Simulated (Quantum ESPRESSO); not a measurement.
# HoP (Fm-3m) in Quantum ESPRESSO: reference runs

Reference runs on HoP: the cell as given.

Everything below comes from runs of Quantum ESPRESSO 7.5. Logs are shortened: lines on timing, memory, paths and dates and some standing lists are left out, and cuts for length are marked.

**1. The crystal as given**

The structure is cubic, space group Fm-3m (No. 225). Conventional cell: a = 5.620 Å, b = 5.620 Å, c = 5.620 Å, α = 90.00°, β = 90.00°, γ = 90.00°. Ho (site symmetry m-3m) is surrounded by 6 P at 2.81 Å. P (site symmetry m-3m) has 6 Ho at 2.81 Å as nearest neighbours.

**2. Single point, PBE, collinear spin, ferromagnetic start**

pw.in

```
&CONTROL
  calculation = 'scf'
  prefix = 'pwscf'
  outdir = './tmp'
  pseudo_dir = './pseudo'
  tprnfor = .true.
  tstress = .true.
  disk_io = 'low'
/
&SYSTEM
  ibrav = 0
  nat = 2
  ntyp = 2
  ecutwfc = 55
  ecutrho = 440
  nbnd = 23
  occupations = 'smearing'
  smearing = 'fd'
  degauss = 0.00367493
  nspin = 2
  starting_magnetization(1) = 0.1905
  starting_magnetization(2) = 0
/
&ELECTRONS
  conv_thr = 4d-10
  electron_maxstep = 120
  mixing_beta = 0.3
/
ATOMIC_SPECIES
Ho   164.9303 Ho.paw.z_21.atompaw.wentzcovitch.v1.2.upf
P     30.9738 P.pbe-n-rrkjus_psl.1.0.0.UPF
CELL_PARAMETERS angstrom
   0.0000000000    2.8100000000    2.8100000000
   2.8100000000    0.0000000000    2.8100000000
   2.8100000000    2.8100000000    0.0000000000
ATOMIC_POSITIONS crystal
Ho     0.0000000000    0.0000000000    0.0000000000
P      0.5000000000    0.5000000000    0.5000000000
K_POINTS automatic
8 8 8 0 0 0
```

pp_density.in

```
&INPUTPP
  prefix = 'pwscf'
  outdir = './tmp'
  filplot = 'density.dat'
  plot_num = 0
/
&PLOT
  nfile = 1
  filepp(1) = 'density.dat'
  iflag = 3
  output_format = 6
  fileout = 'density.cube'
/
```

pp_potential.in

```
&INPUTPP
  prefix = 'pwscf'
  outdir = './tmp'
  filplot = 'potential.dat'
  plot_num = 11
/
&PLOT
  nfile = 1
  filepp(1) = 'potential.dat'
  iflag = 3
  output_format = 6
  fileout = 'potential.cube'
/
```

pp_spin.in

```
&INPUTPP
  prefix = 'pwscf'
  outdir = './tmp'
  filplot = 'spin.dat'
  plot_num = 6
/
&PLOT
  nfile = 1
  filepp(1) = 'spin.dat'
  iflag = 3
  output_format = 6
  fileout = 'spin.cube'
/
```

Potentials or basis: SSSP 1.3 efficiency PBE.

Started as:

```
OMP_NUM_THREADS=1 pw.x -in pw.in > pw.out
OMP_NUM_THREADS=1 pp.x -in pp_density.in > pp_density.out
OMP_NUM_THREADS=1 pp.x -in pp_potential.in > pp_potential.out
OMP_NUM_THREADS=1 pp.x -in pp_spin.in > pp_spin.out
```

pw.out:

```text
This program is part of the open-source Quantum ESPRESSO suite
     for quantum simulation of materials; please cite
         "P. Giannozzi et al., J. Phys.:Condens. Matter 21 395502 (2009);
         "P. Giannozzi et al., J. Phys.:Condens. Matter 29 465901 (2017);
         "P. Giannozzi et al., J. Chem. Phys. 152 154105 (2020);
     in publications or presentations arising from this work. More details at

     file Ho.paw.z_21.atompaw.wentzcovitch.v1.2.upf: wavefunction(s)  6S 0P 5D 0D 4F 0F renormalized
     Message from routine setup:
     using ibrav=0 with symmetry is DISCOURAGED, use correct ibrav instead

     G-vector sticks info
     --------------------
     sticks:   dense  smooth     PW     G-vecs:    dense   smooth      PW
     Sum        1723     847    253                46679    16529    2733

     Using Slab Decomposition

     bravais-lattice index     =            0
     lattice parameter (alat)  =       7.5097  a.u.
     unit-cell volume          =     299.4646 (a.u.)^3
     number of atoms/cell      =            2
     number of atomic types    =            2
     number of electrons       =        26.00
     number of Kohn-Sham states=           23
     kinetic-energy cutoff     =      55.0000  Ry
     charge density cutoff     =     440.0000  Ry
     scf convergence threshold =      4.0E-10
     mixing beta               =       0.3000
     number of iterations used =            8  plain     mixing
     Exchange-correlation= PBE
                           (   1   4   3   4   0   0   0)

     celldm(1)=   7.509658  celldm(2)=   0.000000  celldm(3)=   0.000000
     celldm(4)=   0.000000  celldm(5)=   0.000000  celldm(6)=   0.000000

     crystal axes: (cart. coord. in units of alat)
               a(1) = (   0.000000   0.707107   0.707107 )
               a(2) = (   0.707107   0.000000   0.707107 )
               a(3) = (   0.707107   0.707107   0.000000 )

     reciprocal axes: (cart. coord. in units 2 pi/alat)
               b(1) = ( -0.707107  0.707107  0.707107 )
               b(2) = (  0.707107 -0.707107  0.707107 )
               b(3) = (  0.707107  0.707107 -0.707107 )

     PseudoPot. # 1 for Ho read from file:
     Ho.paw.z_21.atompaw.wentzcovitch.v1.2.upf
     Pseudo is Projector augmented-wave + core cor, Zval = 21.0
     Generated using ATOMPAW code
     Shape of augmentation charge: BESSEL
     Using radial grid of 1114 points,  8 beta functions with:
                l(1) =   0
                l(2) =   0
                l(3) =   1
                l(4) =   1
                l(5) =   2
                l(6) =   2
                l(7) =   3
                l(8) =   3
     Q(r) pseudized with 0 coefficients

     PseudoPot. # 2 for P  read from file:
     P.pbe-n-rrkjus_psl.1.0.0.UPF
     Pseudo is Ultrasoft + core correction, Zval =  5.0
     Generated using "atomic" code by A. Dal Corso  v.5.1
[... 33 lines left out ...]
        k(    6) = (   0.1767767   0.0000000   0.0000000), wk =   0.0117188
[... 21 lines left out ...]
        k(   28) = (  -0.7071068   0.1767767  -0.0000000), wk =   0.0234375
        k(   29) = (  -0.7071068   0.3535534   0.0000000), wk =   0.0117188

     Dense  grid:    46679 G-vectors     FFT dimensions: (  54,  54,  54)

     Smooth grid:    16529 G-vectors     FFT dimensions: (  36,  36,  36)

     Generating pointlists ...
     new r_m :   0.2917 (alat units)  2.1904 (a.u.) for type    1
     new r_m :   0.2917 (alat units)  2.1904 (a.u.) for type    2

     Initial potential from superposition of free atoms

     starting charge      25.9956, renormalised to      26.0000
     Starting wfcs are   36 randomized atomic wfcs

     Self-consistent Calculation

     iteration #  1     ecut=    55.00 Ry     beta= 0.30
     Davidson diagonalization with overlap
     ethr =  1.00E-02,  avg # of iterations =  7.1

     Threshold (ethr) on eigenvalues was too large:
     Diagonalizing with lowered threshold

     Davidson diagonalization with overlap
     ethr =  8.87E-04,  avg # of iterations =  1.5

     total energy              =    -843.65700080 Ry
     estimated scf accuracy    <       0.22424620 Ry
[... 184 lines left out ...]
     iteration # 20     ecut=    55.00 Ry     beta= 0.30
     Davidson diagonalization with overlap
     ethr =  1.05E-10,  avg # of iterations =  1.0

     Magnetic moment per site  (integrated on atomic sphere of radius R)
     atom   1 (R=0.292)  charge= 18.4231  magn=  3.7695
     atom   2 (R=0.292)  charge=  4.0176  magn=  0.0594

     End of self-consistent calculation

 ------ SPIN UP ------------

          k = 0.0000 0.0000 0.0000 (  2085 PWs)   bands (ev):

   -36.4986 -11.2145 -11.2145 -11.2145   1.1159   8.3619   8.3619   8.3619
     8.6265   8.6265   8.6265   8.6650  12.4277  12.4277  12.4277  13.5248
    13.5248  13.5248  14.3298  14.3298  16.1918  20.5632  26.3086
[... 153 lines left out ...]
   -36.4856 -11.3981 -11.3532 -11.2751   2.6606   8.2713   8.4696   8.5057
     8.5268   8.5646   8.5747   8.7174   8.7653   9.6096   9.9828  15.1856
    15.1912  16.5344  17.2664  18.5121  20.2419  21.6127  22.0391

          k =-0.7071 0.1768-0.0000 (  2076 PWs)   bands (ev):

   -36.4847 -11.4159 -11.3223 -11.3076   2.4249   8.4264   8.4420   8.5012
     8.5535   8.5649   8.5742   8.7254   9.2343  10.2020  10.2927  13.0206
    15.8546  16.9677  17.1868  17.6404  19.0917  21.8976  23.9537

          k =-0.7071 0.3536 0.0000 (  2048 PWs)   bands (ev):

   -36.4846 -11.3693 -11.3693 -11.3126   2.5922   8.4248   8.4779   8.4779
     8.5309   8.5674   8.5674   8.7253   9.5303   9.5303   9.5619  15.0816
    15.0816  15.9479  17.6512  17.6670  21.8600  22.0672  22.4007

 ------ SPIN DOWN ----------

          k = 0.0000 0.0000 0.0000 (  2085 PWs)   bands (ev):

   -34.8831 -10.0662 -10.0662 -10.0662   1.2274  10.8848  10.8848  10.8848
    11.3965  11.5507  11.5507  11.5507  13.0381  13.0381  13.0381  13.7866
    13.7866  13.7866  14.6813  14.6813  16.3367  20.6880  26.6900
[... 153 lines left out ...]
   -34.8679 -10.2814 -10.2270 -10.1361   2.7843   8.6047   9.7165   9.9888
    11.4419  11.4472  11.4766  11.4999  11.5240  11.5260  11.6253  15.4942
    15.5026  16.9187  17.6836  18.9436  20.5389  21.8937  22.4515

          k =-0.7071 0.1768-0.0000 (  2076 PWs)   bands (ev):

   -34.8667 -10.3000 -10.1908 -10.1745   2.5280   9.4128  10.0442  10.1733
    11.4619  11.4634  11.4882  11.4999  11.5097  11.5100  11.7841  13.3635
    16.2104  17.3621  17.5781  18.1208  19.5122  22.1075  24.3182

          k =-0.7071 0.3536 0.0000 (  2048 PWs)   bands (ev):

   -34.8667 -10.2457 -10.2457 -10.1811   2.7048   9.4110   9.6507   9.6507
    11.4503  11.4503  11.4925  11.4925  11.5097  11.5238  11.6393  15.3849
    15.3849  16.2995  18.1336  18.1373  22.1102  22.4940  22.7276

     the Fermi energy is    11.4964 ev

!    total energy              =    -843.82347179 Ry
     estimated scf accuracy    <          1.8E-10 Ry
     smearing contrib. (-TS)   =      -0.01345073 Ry
     internal energy E=F+TS    =    -843.81002106 Ry

     The total energy is F=E-TS. E is the sum of the following terms:
     one-electron contribution =    -217.60685891 Ry
     hartree contribution      =     116.54568833 Ry
     xc contribution           =     -34.96373009 Ry
     ewald contribution        =    -222.72425060 Ry
     one-center paw contrib.   =    -485.06086980 Ry

     total magnetization       =     3.89 Bohr mag/cell
     absolute magnetization    =     3.89 Bohr mag/cell

     convergence has been achieved in  20 iterations

     Forces acting on atoms (cartesian axes, Ry/au):

     atom    1 type  1   force =     0.00000000    0.00000000   -0.00000000
     atom    2 type  2   force =    -0.00000000    0.00000000   -0.00000000

     Total force =     0.000000     Total SCF correction =     0.000000

     Computing stress (Cartesian axis) and pressure

          total   stress  (Ry/bohr**3)                   (kbar)     P=        6.27
   0.00004265  -0.00000000  -0.00000000            6.27       -0.00       -0.00
  -0.00000000   0.00004265  -0.00000000           -0.00        6.27       -0.00
  -0.00000000  -0.00000000   0.00004265           -0.00       -0.00        6.27

=------------------------------------------------------------------------------=
   JOB DONE.
=------------------------------------------------------------------------------=
```

pp_density.out:

```text
This program is part of the open-source Quantum ESPRESSO suite
     for quantum simulation of materials; please cite
         "P. Giannozzi et al., J. Phys.:Condens. Matter 21 395502 (2009);
         "P. Giannozzi et al., J. Phys.:Condens. Matter 29 465901 (2017);
         "P. Giannozzi et al., J. Chem. Phys. 152 154105 (2020);
     in publications or presentations arising from this work. More details at

     file Ho.paw.z_21.atompaw.wentzcovitch.v1.2.upf: wavefunction(s)  6S 0P 5D 0D 4F 0F renormalized

     IMPORTANT: XC functional enforced from input :
     Exchange-correlation= PBE
                           (   1   4   3   4   0   0   0)
     Any further DFT definition will be discarded
     Please, verify this is what you really want

     G-vector sticks info
     --------------------
     sticks:   dense  smooth     PW     G-vecs:    dense   smooth      PW
     Sum        1723     847    253                46679    16529    2733

     Using Slab Decomposition

     Calling punch_plot, plot_num =   0
     Writing data to file  density.dat
     Reading data from file  density.dat

     Writing data to be plotted to file density.cube
     Plot Type: 3D                     Output format: Gaussian cube

=------------------------------------------------------------------------------=
   JOB DONE.
=------------------------------------------------------------------------------=
```

pp_potential.out:

```text
This program is part of the open-source Quantum ESPRESSO suite
     for quantum simulation of materials; please cite
         "P. Giannozzi et al., J. Phys.:Condens. Matter 21 395502 (2009);
         "P. Giannozzi et al., J. Phys.:Condens. Matter 29 465901 (2017);
         "P. Giannozzi et al., J. Chem. Phys. 152 154105 (2020);
     in publications or presentations arising from this work. More details at

     file Ho.paw.z_21.atompaw.wentzcovitch.v1.2.upf: wavefunction(s)  6S 0P 5D 0D 4F 0F renormalized

     IMPORTANT: XC functional enforced from input :
     Exchange-correlation= PBE
                           (   1   4   3   4   0   0   0)
     Any further DFT definition will be discarded
     Please, verify this is what you really want

     G-vector sticks info
     --------------------
     sticks:   dense  smooth     PW     G-vecs:    dense   smooth      PW
     Sum        1723     847    253                46679    16529    2733

     Using Slab Decomposition

     Calling punch_plot, plot_num =  11
     Writing data to file  potential.dat
     Reading data from file  potential.dat

     Writing data to be plotted to file potential.cube
     Plot Type: 3D                     Output format: Gaussian cube

=------------------------------------------------------------------------------=
   JOB DONE.
=------------------------------------------------------------------------------=
```

Wall time 3.2 min (1 thread of Arm Neoverse V1, shared host); peak memory 0.53 GiB.

Results:

```
Free energy                                           : -11480.8032 eV
Pressure                                              : 0.6 GPa
Band gap on the k mesh                                : none (metal or under the smearing width)
Net moment                                            : 3.89 μB per cell
Absolute moment                                       : 3.89 μB per cell
Site moments                                          : Ho +3.77; P +0.06 μB
Valence electrons inside the program's atomic spheres : Ho 18.42; P 4.02
```

Levels at points of the mesh, in eV from the Fermi level:
Spin up:
```
             k point  band 12  band 13  band 14  band 15  band 16  band 17  band 18  band 19
  (0.00, 0.00, 0.00)    -2.83     0.93     0.93     0.93     2.03     2.03     2.03     2.83
 (0.00, 0.00, -0.50)    -2.87    -2.78    -1.78    -1.78     4.58     5.13     5.13     5.28
(0.00, -0.50, -0.50)    -2.77    -2.33    -0.20    -0.20    -0.08     4.09     4.50     6.13
```
Spin down:
```
             k point  band 9  band 10  band 11  band 12  band 13  band 14
  (0.00, 0.00, 0.00)   -0.10     0.05     0.05     0.05     1.54     1.54
 (0.00, 0.00, -0.50)   -0.09    -0.06    -0.06     0.01     0.01     0.04
(0.00, -0.50, -0.50)   -0.03    -0.01     0.01     0.01     0.01     0.10
```

Caveat: the magnetic or orbital state may not be the lowest; spin-orbit coupling is left out, which moves the levels of the heavy elements; without U or exact exchange the f levels are misplaced, which can close gaps and shift moments and volumes. The state reached can hang on the start; a lower one may exist.
